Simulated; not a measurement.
Here are 4 structures of KH, each relaxed with r2SCAN (a plane-wave code). Computed values for non-magnetic cells; some structures come from databases, others from prototypes and may be hypothetical.

CsCl type:
Space group Pm-3m (No. 221). a = 3.364 Å, b = 3.364 Å, c = 3.364 Å, α = 90.00°, β = 90.00°, γ = 90.00°

| atom | site | symmetry | x | y | z |
| --- | --- | --- | --- | --- | --- |
| K | 1a | m-3m | 0.0000 | 0.0000 | 0.0000 |
| H | 1b | m-3m | 0.5000 | 0.5000 | 0.5000 |

h-MgO type:
Space group P6_3/mmc (No. 194). a = 4.737 Å, b = 4.737 Å, c = 5.624 Å, α = 90.00°, β = 90.00°, γ = 120.00°

| atom | site | symmetry | x | y | z |
| --- | --- | --- | --- | --- | --- |
| K | 2c | -6m2 | 0.3333 | 0.6667 | 0.2500 |
| H | 2d | -6m2 | 0.6667 | 0.3333 | 0.2500 |

NiAs type:
Space group P6_3/mmc (No. 194). a = 3.896 Å, b = 3.896 Å, c = 6.864 Å, α = 90.00°, β = 90.00°, γ = 120.00°

| atom | site | symmetry | x | y | z |
| --- | --- | --- | --- | --- | --- |
| K | 2a | -3m. | 0.0000 | 0.0000 | 0.0000 |
| H | 2c | -6m2 | 0.3333 | 0.6667 | 0.2500 |

database Fm-3m (2 atoms):
Space group Fm-3m (No. 225). a = 5.658 Å, b = 5.658 Å, c = 5.658 Å, α = 90.00°, β = 90.00°, γ = 90.00°
```csv
atom,site,symmetry,x,y,z
K,4a,m-3m,0.0000,0.0000,0.0000
H,4b,m-3m,0.5000,0.0000,0.0000
```

(1) Order them by r2SCAN energy an atom, lowest first.
A. NiAs type
B. CsCl type
C. database Fm-3m (2 atoms)
D. h-MgO type

(2) Does the order change among the functionals that relaxed these cells?

(3) What gaps does HSE06 give on these cells?

(4) What gaps does PBE give on these cells?

Answers

(1) C (0 meV/atom), A (33 meV/atom), D (45 meV/atom), B (56 meV/atom).

(2) Not for the lowest cell. PBEsol, PBE agree on the lowest cell. PBEsol: CsCl type 57, h-MgO type 39, NiAs type 34, database Fm-3m (2 atoms) 0 meV an atom. PBE: CsCl type 78, h-MgO type 29, NiAs type 36, database Fm-3m (2 atoms) 0 meV an atom.

(3) CsCl type: 3.19 i (R → X); h-MgO type: 4.46 i (H → M); NiAs type: 4.48 i (M → Γ); database Fm-3m (2 atoms): 4.50 d (L) (eV; d direct, i indirect).

(4) CsCl type: 2.25 i (R → X); h-MgO type: 3.49 i (H → M); NiAs type: 3.43 i (M → Γ); database Fm-3m (2 atoms): 3.44 d (L) (eV; d direct, i indirect).

The meshes of the hybrids are coarse, so their gaps aren't converged to the digits shown.

Run times: 32 timed runs behind this (inputs of 2 to 4 atoms) took 1.6 s to 6.4 min of wall time each (median 19 s), on 2 threads of Intel Xeon at 2.5 GHz (Skylake/Cascade Lake), where recorded. For example: PBE band structure (4 runs), 1.6 to 9.7 s each; r2SCAN single point (4 runs), 3.4 to 13 s each; PBEsol relaxation (4 runs), 3.4 to 15 s each; PBE relaxation (4 runs), 5.2 to 71 s each; r2SCAN relaxation (4 runs), 6.3 to 36 s each; HSE06 single point (4 runs), 50 s to 6.4 min each. Each time covers all that its run computed. Some hosts were shared, so the times are rough. The program was a development build.
